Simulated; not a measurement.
**Equation of state of SrCd2Sb2**

A database entry relaxed whole under r2SCAN (P-3m1):

```
Sr Cd Sb
1.0
     4.75413    0.00000    0.00000
    -2.37706    4.11719    0.00000
     0.00000    0.00000    7.87608
Sr Cd Sb
1 2 2
Direct
  0.00000 0.00000 0.00000
  0.33333 0.66667 0.63169
  0.66667 0.33333 0.36831
  0.33333 0.66667 0.25209
  0.66667 0.33333 0.74791
```

The cell was scaled uniformly, its shape held, and the atoms relaxed at each volume with plane-wave PAW DFT (r2SCAN, 500 eV, 8×8×5 Γ-centred mesh, fermi-dirac occupations of width 0.100 eV; no spin, no spin-orbit coupling). One row is withheld.

```
volume (Å³/atom)  energy over the lowest (meV/atom)  pressure (GPa)
          28.983                               16.0            2.98
          29.599                                6.7            1.87
          30.216                                  ?               ?
          30.833                                0.0           -0.01
          31.449                                1.7           -0.82
          32.066                                6.3           -1.54
          32.683                               13.6           -2.18
```

Task: Fit the pressures of the other rows to the third-order Birch-Murnaghan form.

Result: With f = [(V₀/V)^(2/3) − 1]/2 and P = 3B₀f(1 + 2f)^(5/2)[1 + 3(B₀′ − 4)f/2], least squares gives V₀ = 30.82 Å³ an atom, B₀ = 42.3 GPa and B₀′ = 4.4; the rows miss the fit by less than 0.01 GPa. The slope of the energies differs from these pressures by less than 0.05 GPa.

Task: What does the withheld row hold?

Result: The fit gives 0.88 GPa at 30.216 Å³; the run gave 0.88 GPa and 1.5 meV an atom.

Caveats: the shape of the cell was held, so B₀ is an upper bound where the axes differ in stiffness; 0 K, fixed nuclei; the symmetry was kept, and this need not be the phase that is stable at 0 K; one mesh for all volumes; pressure is positive in compression.

Time and hardware: 8 timed runs behind this (inputs of 5 atoms) took 18 to 35 s of wall time each (median 29 s), on 2 threads of AMD EPYC 9R45 (Zen 5). Launch command: `dft run input.yaml --threads 2 --pin off --max-ram 5632MiB --backend cpu --events-out ev --progress --plain --runs-dir out`. The hosts were shared, so the times are rough. The program was a development build.
